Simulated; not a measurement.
The cell is COD entry 4343904, as deposited and not checked against the literature; nothing was relaxed.

Input and log of a run on NaRuO2: DFT, PBE, PAW with the program's default frozen-core files, scalar-relativistic.

```yaml
crystal:
  lattice:
    - [1.5091997664, 0.8713368914, 5.49763]
    - [-1.5091997664, 0.8713368914, 5.49763]
    - [0.0, -1.7426737828, 5.49763]
  atoms:
    - { symbol: Na, position: [0.0, 0.0, 0.0] }
    - { symbol: Ru, position: [0.5, 0.5, 0.5] }
    - { symbol: O, position: [0.235, 0.235, 0.235] }
    - { symbol: O, position: [0.765, 0.765, 0.765] }
kpoints:
  mp_grid: { grid: [16, 16, 16] }
  band_path:
    path:
      - [0.0, 0.0, 0.0]
      - [0.5, 0.5, 0.5]
      - [0.8165866068, 0.1834133932, 0.5]
      - [0.5, -0.1834133932, 0.1834133932]
      - [0.5, 0.0, 0.0]
      - [0.0, 0.0, 0.0]
      - [0.3417066966, -0.3417066966, 0.0]
      - [0.6582933034, 0.0, 0.3417066966]
      - [0.5, 0.0, 0.5]
    npoints: 8
scf:
  occupations: { method: fermi_dirac, width: 0.03 }
hamiltonian:
  xc: pbe
  pseudopotentials: { kind: paw }
output:
  forces: true
  stress: true
  eigenvalues: true
  efg: { contact_densities: true }
  populations: true
  bader: true
  dos: { projected: true, de: 0.2, e_range: [-14, 8] }
```

What the program printed:

```
basis.fft_grid_basis auto: the FFT boxes are laid along the combinations [[1, 0, -1], [0, 1, -1], [0, 0, 1]] of the cell's own vectors, 3.018, 3.018 and 5.767 Å long. The dense box has 24×24×40 points. Along the cell's own vectors, as sized, it would have 40×40×40, 2.78 times as many. Of the 12 symmetry operations that the crystal satisfies within crystal.symmetry.tolerance (time reversal apart; of a slab, those that keep its plane) the dense box along the cell's own vectors carries 12, and the one as laid loses 8 of those. basis.fft_grid_basis: typed keeps the cell's own vectors: state it where this run's energies or levels are differenced outside the engine with another run's, or held beside a run that keeps those vectors.
Ru: output.efg is read without spin–orbit coupling, which moves field gradients at and beside such atoms by some per cent and up to a factor of two; PAW files take it under magnetization.noncollinear and magnetization.spin_orbit
Engine: dft
Pseudopotentials: kind: paw
Pseudopotential: Na, paw, valence charge 9, recommended cutoff 420 eV (normal)
Pseudopotential: Ru, paw, valence charge 16, recommended cutoff 420 eV (normal)
Pseudopotential: O, paw, valence charge 6, recommended cutoff 420 eV (normal)
Functional definition: PBE
  parameter kappa = 0.804
  parameter beta = 0.06672455060314922
  exchange = pbe_x(kappa = kappa, mu = beta*pi^2/3)
  correlation = pbe_c(beta = beta)
Crystal: 4 atoms, lattice volume = 43.377 Å³
Basis set: ecut = 420 eV, 817 PW (Γ), FFT grids on a1−a3, a2−a3, a3, exchange–correlation on 48×48×80 points (8 copies of the dense FFT grid, shifted against one another)
Bands: 23, of which v1, the nominal top of the filled ones, is band 19 counted from 1 (18 counted from 0)
Symmetry: 12 space group operations
Space group: R-3m (ITA 166), of the structure as read, at distance tolerance 3.5e-5 Å
k-points: 417 of 4096
Non-local potential: Na, projectors of the file, l = 0: 3, l = 1: 2, l = 2: 1
Non-local potential: Ru, projectors of the file, l = 0: 3, l = 1: 2, l = 2: 2, l = 3: 1
Non-local potential: O, projectors of the file, l = 0: 2, l = 1: 2, l = 2: 1
PAW form: soft (Blöchl's): semilocal exchange-correlation on the pseudo side does not see the compensation charge
PAW one-centre angular grid: Na, 110 points (default); XC on 64 Gauss nodes
PAW one-centre angular grid: Ru, 590 points (default); XC on 64 Gauss nodes
PAW one-centre angular grid: O, 110 points (default); XC on 64 Gauss nodes
Initial density: superposition of atomic densities (neutral atoms: chi_scale 0, normalization atom), corrected by the library's trained network
Initial wavefunctions: pseudopotential atomic-orbital guess
Functional: x = pbe(κ = 0.804, μ = 0.2195149727645171), c = pbe(β = 0.06672455060314922)
SCF iter   1: F=—  HF=-8499.175367 eV  |F-HF|=—  |Δ(HF+E_count)|=         —  Δρ=8.70e-3  dr2=1.21e-2  ethr=1.77e-3  ⟨swp⟩=5.9  Hψ=39095  notcnv=0
preconditioner: auto → LDOS  [metal: Δε(μ)=0.001 eV  Ē_g=14.900 eV  σ=0.030 eV  W_gap=0.00  n_scr=16 (ndim 8)  ℏωp=29.3 eV  f_vac=0.056  D(μ)=6.28/eV (n_scr^D=104)  β→1.0]
SCF iter   2: F=—  HF=-8499.176749 eV  |F-HF|=—  |Δ(HF+E_count)|=   1.38e-3  Δρ=6.14e-3  dr2=9.58e-3  ethr=3.27e-5  ⟨swp⟩=2.0  Hψ=22514  notcnv=0
SCF iter   3: F=—  HF=-8499.175160 eV  |F-HF|=—  |Δ(HF+E_count)|=   1.59e-3  Δρ=2.26e-3  dr2=2.15e-3  ethr=2.59e-5  ⟨swp⟩=1.7  Hψ=10951  notcnv=0
SCF iter   4: F=—  HF=-8499.174902 eV  |F-HF|=—  |Δ(HF+E_count)|=   2.59e-4  Δρ=1.13e-3  dr2=7.58e-4  ethr=5.81e-6  ⟨swp⟩=1.0  Hψ=9600  notcnv=0
SCF iter   5: F=—  HF=-8499.174784 eV  |F-HF|=—  |Δ(HF+E_count)|=   1.17e-4  Δρ=2.24e-4  dr2=1.75e-5  ethr=2.05e-6  ⟨swp⟩=2.1  Hψ=11956  notcnv=0
SCF iter   6: F=—  HF=-8499.174769 eV  |F-HF|=—  |Δ(HF+E_count)|=   1.49e-5  Δρ=3.33e-5  dr2=1.85e-7  ethr=4.72e-8  ⟨swp⟩=2.0  Hψ=16425  notcnv=0
SCF iter   7: F=-8499.174769 eV  HF=-8499.174769 eV  |F-HF|=3.67e-9  |Δ(HF+E_count)|=   1.88e-7  Δρ=8.79e-6  dr2=1.43e-8  ethr=2.70e-10  ⟨swp⟩=5.2  Hψ=41435  notcnv=0
SCF 1 converged in 7 iterations: F = -8499.174769 eV  dr2 = 1.43e-8
  greatest PAW one-centre occupation: 0.999 electrons in one spin orbital (limit 2), on the Na atom at site 0 (counted from 0), in its partial waves of l = 0
NSCF: frozen V_eff on 65 k-points
SCF converged after 7 iterations
Free energy (F): -8499.174769 eV
Harris-Foulkes:  -8499.174769 eV  (|F-HF|=3.67e-9)
Internal energy: -8499.155361 eV  (E = F + TS)
E sigma→0 (E₀):  -8499.165065 eV
Entropy (-TS):   -0.019408 eV (-4.852 meV/atom)
Fermi energy:    12.547221 eV
--- Per-component energies (eV) ---
  E_band       = -335.796690
  E_kinetic    = 985.885060
  E_local      = -3534.573768  (includes V_loc(G=0)·N_el)
  E_nonlocal   = 558.134100
  E_hartree    = 1232.329456
  E_xc         = -376.437867
  E_vxc        = -476.779907  (∫ρ·V_xc dr)
  E_paw        = -4040.548905  (= ΣΔE_a)
  E_vpaw       = -333.123026  (= ΣTr[D̂ρ^β])
  E_aug_tail   = 0.004798  (compensation charges beyond the density's cutoff)
  E_ewald      = -3323.948233
  E_smearing   = -0.019408  (= −TS)
  E_closure    = -0.000000  (closes the sum)
  Σ components = -8499.174769   (vs F -8499.174769, Δ=0.00e0)
--- Forces (eV/Å), atoms counted from 1 ---
  atom   1  Na    -0.00000000     0.00000000     0.00000000
  atom   2  Ru    -0.00000000     0.00000000    -0.00000000
  atom   3  O      0.00000000     0.00000000     0.85810539
  atom   4  O     -0.00000000    -0.00000000    -0.85810539
  max |Σ_I F_I| component: 2.22e-16 eV/Å
--- Stress (GPa, compression-positive) ---
        4.898063       0.000000       0.000000
        0.000000       4.898063       0.000000
        0.000000       0.000000       4.547410
  P = ⅓ Tr σ = 4.7812 GPa (47.812 kbar)
--- PAW observables at the nuclei: V_zz in 10²¹ V/m², potentials from the cell's mean, atoms counted from 1 ---
  atom   1  Na V_zz =    -1.140256   η = 0.0000   by run symmetry: allowed
            electrostatic potential = -984.136680 V   contact ρ = 5904.734859 e/Å³
  atom   2  Ru V_zz =    +4.531924   η = 0.0000   by run symmetry: allowed
            electrostatic potential = -6792.797981 V   contact ρ = 719459.590518 e/Å³
  atom   3  O  V_zz =    -2.447346   η = 0.0000   by run symmetry: allowed
            electrostatic potential = -625.877813 V   contact ρ = 2157.039684 e/Å³
  atom   4  O  V_zz =    -2.447346   η = 0.0000   by run symmetry: allowed
            electrostatic potential = -625.877813 V   contact ρ = 2157.039684 e/Å³
--- Band table (eV; the first three rows and the last of 417) ---
  k-point 0: bands = ["-60.6040", "-39.4915", "-30.6676", "-30.4830", "-30.4830", "-11.4553", "-11.3382", "-11.3382", "-7.5282", "-6.2447", "4.9528", "6.1387", "6.1387", "8.8510", "9.2980", "9.2980", "11.0175", "11.0175", "12.0885", "14.8334", "15.0550", "15.0550", "19.1719"]
  k-point 1: bands = ["-60.6029", "-39.4906", "-30.6654", "-30.4947", "-30.4856", "-11.4519", "-11.3483", "-11.3400", "-7.4856", "-6.2615", "5.0244", "6.0957", "6.1735", "8.9000", "9.0174", "9.1712", "11.0894", "11.1556", "12.1049", "14.8914", "15.0478", "15.0772", "19.3827"]
  k-point 2: bands = ["-60.5998", "-39.4882", "-30.6592", "-30.5280", "-30.4931", "-11.4424", "-11.3766", "-11.3453", "-7.3651", "-6.3075", "5.2242", "6.0062", "6.2676", "8.3595", "8.8985", "9.0155", "11.1764", "11.4624", "12.1662", "14.6178", "15.0337", "15.6166", "19.8803"]
  k-point 416: bands = ["-60.6040", "-39.4915", "-30.6674", "-30.4831", "-30.4831", "-11.4740", "-11.3382", "-11.3382", "-7.3393", "-6.4434", "5.5306", "6.1586", "6.1586", "7.7244", "9.2443", "9.2443", "11.0244", "11.0244", "12.2576", "15.1052", "15.1052", "16.7948", "17.2844"]
--- Löwdin populations: 4 sites ---
  site symbol       q [e]
     0     Na      8.2568
     1     Ru     15.0586
     2      O      6.7796
     3      O      6.7796
  spilling = 0.003388 (of n_electrons = 37.000000)
--- Bader charges: 4 sites ---
  site symbol  charge [e]  shift [e]
     0     Na      0.8561     0.0006
     1     Ru      1.3570     0.0015
     2      O     -1.1066     0.0011
     3      O     -1.1065     0.0011
  estimated error of the sums over rays = 4.4e-4 e
```

Spin polarisation is left out, and whether a magnetic state lies lower isn't shown here.

Cost: the run behind this (4 atoms in its input) took 47 s on one thread (processor not recorded). The program was a development build.
